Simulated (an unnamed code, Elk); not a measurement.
**Band structure of SrCd**

```xyz
2
Lattice="4.0030 0.0000 0.0000 0.0000 4.0030 0.0000 0.0000 0.0000 4.0030" Properties=species:S:1:pos:R:3 pbc="T T T"
Sr    2.0015    2.0015    2.0015
Cd    0.0000    0.0000    0.0000
```

Atoms are numbered in the order listed.

The cell is COD entry 2310286, as deposited and not checked against the literature; nothing was relaxed.

Method: DFT, PBE, all-electron APW+lo, Dirac cores, scalar-relativistic bands in Elk 11.2.3 with local patches.

The runs use a Γ-centred 7×7×7 k mesh, Fermi–Dirac smearing of 0.0544 eV, R·Kmax = 8 on the mean sphere radius, lmax = 10, no spin polarisation; local orbitals for empty d or f shells were added to the species files; the unnamed code's LAPW agrees with Elk's plain run of this crystal in finding no gap (where the two part, Elk's levels and gaps are left out).

Points in fractions of the reciprocal vectors of this cell: Γ (0, 0, 0), X (0, 0.5, 0), M (0.5, 0.5, 0), R (0.5, 0.5, 0.5). The path joins them by straight lines in the order Γ–X–M–Γ–R–X–R–M; legs that retrace an earlier one aren't tabulated. Energies are in eV from the Fermi level.

(1) Is there a gap?

(2) List the levels between -5 and 5 eV at the symmetry points.

## Answers

(1) none: bands cross the Fermi level, a metal.

(2) 
Γ: 1.39 (×2), 4.04 (×3)
X: -3.56, -2.38, 1.78, 2.29 (×2)
M: -3.09, 0.02 (×2), 1.17, 3.90 (×2)
R: -0.75 (×3), -0.72, 4.65 (×3)

Wall-clock times with 2 atoms in the input: unnamed code, 27 s on one thread (processor not recorded). Some hosts were shared, so the times are rough. The unnamed code was a development build.
